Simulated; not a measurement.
# Li-7 fingerprints of the forms of Li₈HfO₆

Method: Kohn–Sham DFT, r2SCAN, plane waves and PAW, scalar-relativistic, 500 eV cutoff. Q(Li-7) = -40.10 mb, I = 3/2. The cells come from the Materials Project (computed, not necessarily observed phases), with the atoms as given. Calculated pressures reach 3 GPa in size and forces 0.2 eV/Å in them. Spin–orbit coupling is left out, which moves gradients at and beside heavy atoms (Hf) by some per cent and at some sites by far more.

**Question.** Rank the structures by their largest Li-7 |C_Q|, smallest first.
A. P6_3cm, 30 atoms in the cell run; Li sites: (1) 4 O at 1.96–2.10 Å; also 1 Li at 2.18 Å. (2) 4 O at 1.97–2.40 Å; also 3 Li at 2.18–2.63 Å. (3) 4 O at 1.97–2.12 Å; also 1 O at 3.34 Å.
B. R-3, 15 atoms in the cell run; Li sites: (1) 4 O at 1.87–2.00 Å; also 1 O at 3.11 Å. (2) 6 O at 2.12–2.38 Å; also 6 Li at 2.47–2.62 Å.

**Answer.** B (0.131 MHz), A (0.371 MHz).

Time and hardware: of two timed runs behind this (inputs of 15 to 30 atoms), the shorter took 30 s of wall time and the longer 60 s, on one thread of Arm Neoverse V2 or Intel Xeon 6975P-C (Granite Rapids). The hosts were shared, so the times are rough. The program was a development build.
